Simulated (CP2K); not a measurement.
Crystal: AlNi.

```
CELL_PARAMETERS angstrom
2.88100 0.00000 0.00000
0.00000 2.88100 0.00000
0.00000 0.00000 2.88100
ATOMIC_POSITIONS crystal
Ni 0.50000 0.50000 0.50000
Al 0.00000 0.00000 0.00000
```

Base run:

```yaml
Program: CP2K 2026.2
Functional: PBE
Potentials_or_basis: GTH_POTENTIALS Ni GTH-PBE-q18; POTENTIAL_UZH Al GTH-PBE-q3; TZVP-MOLOPT-SR-GTH, TZVP-MOLOPT-PBE-GTH basis
Density_cutoff: 8163 eV
k_mesh: 9 × 9 × 9
Occupations: fermi-dirac, width 0.05 eV
Spin: collinear spin, ferromagnetic start
Starting_moments: "[1.0, 0.0] μB"
```

Its results: pressure 2.1 GPa.

Q: The run is repeated on the same cell with these changes: dispersion from none to rVV10. What comes out?

A: Pressure 1.3 GPa.

Dispersion adds attraction, which lowers the pressure at fixed volume.

Caveats: the basis of atomic orbitals isn't converged, which shifts pressures, moduli and gaps.

Run times: of two timed runs behind this (inputs of 2 atoms), the shorter took 1.8 min of wall time and the longer 1.9 min, on one thread of Arm Neoverse V2. Of these: PBE single point, 1.8 min. The hosts were shared with other jobs.
